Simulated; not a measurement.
Crystal: TiBr2.

```xyz
3
Lattice="3.6290 0.0000 0.0000 -1.8145 3.1428 0.0000 0.0000 0.0000 6.4920" Properties=species:S:1:pos:R:3 pbc="T T T"
Br    1.8145    1.0476    4.8690
Br    0.0000    2.0952    1.6230
Ti    0.0000    0.0000    0.0000
```

| Item | Value |
| --- | --- |
| Program | unnamed code |
| Task | relaxation of cell and atoms |
| Functional | r2SCAN |
| Potentials or basis | built-in PAW |
| Cutoff | 500 eV (not typed: the program's choice for these potentials) |
| k mesh | 8 × 8 × 4 |
| Occupations | fermi-dirac, width 0.05 eV |
| Spin | no spin polarisation |

At the start: volume 24.68 Å³/atom.

Task: Where does the relaxation end?

Result: It ends after 7 steps and the volume is 24.55 Å³/atom (-0.5 %); space group P-3m1 (No. 164, to 0.05 Å).

The path:
```csv
step,energy change (eV),largest force (eV/Å),volume (Å³)
1,0.0000,0.2031,74.04
2,-0.0260,0.1793,71.92
3,-0.0312,0.0395,71.93
4,-0.0328,0.0124,73.30
5,-0.0330,0.0013,73.55
6,-0.0330,0.0000,73.66
7,-0.0330,0.0000,73.66
```

Final structure:
```yaml
crystal:
  lattice:
    - [3.53013, 0.00000, 0.00000]
    - [-1.76507, 3.05719, 0.00000]
    - [0.00000, 0.00000, 6.82525]
  atoms:
    - { symbol: Br, position: [0.66667, 0.33333, 0.75783] }
    - { symbol: Br, position: [0.33333, 0.66667, 0.24217] }
    - { symbol: Ti, position: [0.00000, 0.00000, 0.00000] }
```

Caveat: the plane-wave basis is chosen anew once the cell has moved, so the energies of steps on either side of that aren't comparable; the PAW data sets come from PBE, with cores solved anew for the run's functional, which leaves a small shift of forces and pressure.

Time and hardware: the r2SCAN cell relaxation behind this (3 atoms in its input) needed 31 s of wall time on 2 threads of Arm Neoverse V1, with a peak memory of 0.55 GiB. The command was `dft run input.yaml --threads 2 --pin off --max-ram 5632MiB --backend cpu --events-out ev --progress --plain --runs-dir out`. The host was shared, so the time is rough. The program was a development build.
